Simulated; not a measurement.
## CaCN₂: distorted cells

Level of theory: DFT PBE, scalar-relativistic, plane waves, PAW.

Cutoff 420 eV; k points 9×9×9 on the computed 4-atom cell (Γ-centred); Gaussian smearing, width 0.02 eV; no spin polarisation.

Reference cell:

```yaml
crystal:
  lattice:
    - [1.85041, 1.06834, 4.90481]
    - [-1.85041, 1.06834, 4.90481]
    - [0.00000, -2.13667, 4.90481]
  atoms:
    - { symbol: Ca, position: [0.00000, 0.00000, 0.00000] }
    - { symbol: C, position: [0.50000, 0.50000, 0.50000] }
    - { symbol: N, position: [0.41500, 0.41500, 0.41500] }
    - { symbol: N, position: [0.58500, 0.58500, 0.58500] }
```

Each variant moves atoms of this cell by the vectors given, if any (Å), and then applies a symmetric strain (tensor components, Cartesian axes). The reference cell isn't relaxed at this level. Energies are per atom at zero smearing, counted from the lowest variant. Pressure is positive in compression.

1. strain (xx yy zz yz xz xy, %) 3.07 3.07 6.07 0.00 0.00 0.00; moves: Ca1 (0.000, 0.000, -0.073); C2 (0.000, 0.000, 0.092); N3 (0.000, 0.000, -0.123); N4 (0.000, 0.000, 0.105)
2. strain (xx yy zz yz xz xy, %) 1.19 1.19 -7.81 0.00 0.00 0.00; moves: N3 (0.000, 0.000, -0.085); N4 (0.000, 0.000, 0.085)
3. no strain; moves: N3 (0.052, 0.141, -0.002)
4. strain (xx yy zz yz xz xy, %) 5.89 5.89 2.89 0.00 0.00 0.00; moves: N3 (0.000, 0.000, 0.141); N4 (0.000, 0.000, -0.141)
5. strain (xx yy zz yz xz xy, %) 1.99 1.99 3.49 0.00 0.00 0.00; moves: N3 (0.000, 0.000, -0.212); N4 (0.000, 0.000, 0.212)
6. strain (xx yy zz yz xz xy, %) 3.31 3.31 4.81 0.00 0.00 0.00; moves: N3 (0.000, 0.000, 0.141); N4 (0.000, 0.000, -0.141)

```csv
result,ΔE (meV/atom),P (GPa),largest force (eV/Å),gap on mesh (eV)
A,889.4,-19.34,9.92,2.50
B,0.0,-1.36,2.26,3.55
C,275.1,12.09,11.33,3.28
D,38.4,8.11,0.47,3.27
E,602.8,-19.02,8.53,2.82
F,158.6,8.19,8.39,3.49
```

**Question.** Which variant gave which result?

**Answer.** A is 5, B is 3, C is 4, D is 2, E is 1, F is 6.

An odd mesh misses points on the zone edge, so a gap read on it can be too wide.

Run times: 6 timed runs behind this (PBE single point; inputs of 4 atoms) took 9.4 to 80 s of wall time each (median 11 s), on one thread (processor not recorded). Launch command: `dft run input.yaml --threads 1 --pin off --max-ram 1331MiB --backend cpu --events-out ev --progress --plain --runs-dir out`. The program was a development build.
